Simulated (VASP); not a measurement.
Write the native input for VASP 6.6.1 that does the following.

- Task: single point
- Functional: PBE
- Potentials or basis: VASP PAW PBE potentials, release 64 (Cs_sv, Ca_sv, Br)
- Cutoff: 520 eV
- k mesh: 4 × 4 × 4
- Occupations: gaussian, width 0.05 eV
- Spin: no spin polarisation
- Dipole correction: no
- Further INCAR settings: ALGO = Normal; EDIFF = 1e-06; NBANDS = 28

The structure of CsCaBr3 lies in POSCAR:

```
CsCaBr3
1.0
    5.7086657300      0.0000000000      0.0000000000
    0.0000000000      5.7086657300      0.0000000000
    0.0000000000      0.0000000000      5.7086657300
Cs Ca Br
1 1 3
Direct
    0.0000000000      0.0000000000      0.0000000000
    0.5000000000      0.4474483156      0.5000000000
    0.5000000000      0.0000000000      0.5000000000
    0.0000000000      0.5000000000      0.5000000000
    0.5000000000      0.5000000000      0.0000000000
```

The cell comes from a database or a generator and needn't be the stable form of this composition.

The cell isn't the ideal one: atom 2 (Ca) moved by (-0.300, +0.000) A along y and z.

The input as run:

INCAR

```
SYSTEM = CsCaBr3
ALGO = Normal
EDIFF = 1E-6
ENCUT = 520
GGA = PE
ISIF = 2
ISMEAR = 0
LASPH = .TRUE.
LCHARG = .FALSE.
LREAL = .FALSE.
LWAVE = .FALSE.
NBANDS = 28
NELM = 100
PREC = Accurate
SIGMA = 0.05
```

KPOINTS

```
k-points
0
G
  4 4 4
  0 0 0
```

Potentials or basis: VASP PAW PBE potentials, release 64 (Cs_sv, Ca_sv, Br).

Launch:

```bash
$ cat potpaw_PBE.64/Cs_sv/POTCAR potpaw_PBE.64/Ca_sv/POTCAR potpaw_PBE.64/Br/POTCAR > POTCAR
$ mpirun -np 1 vasp_std > vasp.out
```

Results of the run:

```yaml
Pressure: 1.3 GPa
Largest_force: 1.541 eV/Å
Band_gap_on_the_k_mesh: 4.42 eV, indirect (least direct gap 4.73 eV)
```

Caveat: spin-orbit coupling is left out, which moves the levels of the heavy elements; forces of over 1 eV/Å show positions far from the minimum, so gaps and moduli don't describe the material at rest.

Run time: 43 s on 1 thread of Intel(R) Xeon(R) 6975P-C (Granite Rapids) (shared host), peak memory 0.3 GiB.
